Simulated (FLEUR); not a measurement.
## AgI: equation of state with PBE+U

The system is AgI.

```
CELL_PARAMETERS angstrom
0.00000 3.08450 3.08450
3.08450 0.00000 3.08450
3.08450 3.08450 0.00000
ATOMIC_POSITIONS crystal
I 0.50000 0.50000 0.50000
Ag 0.00000 0.00000 0.00000
```

Measurements of this composition are mostly on another form, of space group No. 229.

* Program: FLEUR MaX-R8.1 (patched build s14)
* Task: equation of state
* Functional: PBE
* Potentials or basis: all-electron
* Basis: FLAPW
* Kmax: 3.8 1/bohr
* k mesh: 8 × 8 × 8
* Occupations: gaussian, width 0.05 eV
* Spin: collinear spin, program default start
* Fixed moment: 0.38 μB
* Hubbard terms: Ag d U = 6.2 eV, J = 0.5 eV
* inpgen profile: fastHighL
* Hund's J (eV): 0.5
* Around-mean-field double counting: no
* Gmax: 11.8 1/bohr
* Muffin-tin radii: I 2.48, Ag 2.66 bohr
* lmax: I 10, Ag 11
* Local orbitals a species: I 6, Ag 4

```
Equilibrium volume                      : 29.26 Å³/atom
Bulk modulus                            : 31 GPa
Pressure derivative of the bulk modulus : 6.2 (rough: it moves with the points fitted)
```

Energy against volume, from the lowest point:
```
volume (Å³/atom)  energy (meV/atom)
          27.586              10.61
          28.173               4.36
          29.346               0.00
          30.520               4.91
          31.107               9.76
```

Caveat: the total moment is fixed, so each spin has its own Fermi level. The state reached can hang on the start; a lower one may exist.
